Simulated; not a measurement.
## SnPt3: the effect of target pressure

SnPt3:

```xyz
4
Lattice="4.0000 0.0000 0.0000 0.0000 4.0000 0.0000 0.0000 0.0000 4.0000" Properties=species:S:1:pos:R:3 pbc="T T T"
Pt    2.0000    2.0000    0.0000
Pt    2.0000    0.0000    2.0000
Pt    0.0000    2.0000    2.0000
Sn    0.0000    0.0000    0.0000
```

Alike in all runs:

```yaml
Program: an electronic-structure code
Task: relaxation of cell and atoms
Functional: PBEsol
Potentials_or_basis: built-in PAW
Cutoff: "420 eV (not typed: the program's choice for these potentials)"
k_mesh: 7 × 7 × 7
Occupations: fermi-dirac, width 0.05 eV
Spin: no spin polarisation
```

Each run relaxes the cell or the atoms first.

```csv
target pressure,relaxed volume (Å³/atom)
0 GPa,16.07
2 GPa,15.94
5 GPa,15.74
10 GPa,15.45
20 GPa,14.96
30 GPa,?
```

Task: What does the run with target pressure 30 GPa give?

Result: Relaxed volume 14.54 Å³/atom.

Worked out: In Murnaghan's law V^(-B') rises as a straight line in P. The other rows fit best with B' = 5.9, V0 = 16.07 Å³/atom and B0 = 224 GPa, which gives 14.56 Å³/atom at 30 GPa, against the run's 14.54.

Caveats: the plane-wave basis is chosen anew once the cell has moved, so the energies of steps on either side of that aren't comparable; the PAW data sets come from PBE, with cores solved anew for the run's functional, which leaves a small shift of forces and pressure.

Timing: 6 timed runs behind this (PBEsol cell relaxation; inputs of 4 atoms) took 3.4 to 5.7 s of wall time each (median 4.8 s), on 2 threads of Intel Xeon 6975P-C (Granite Rapids). Launch command: `dft run input.yaml --threads 2 --pin off --max-ram 5632MiB --backend cpu --events-out ev --progress --plain --runs-dir out`. The hosts were shared, so the times are rough. The program was a development build.
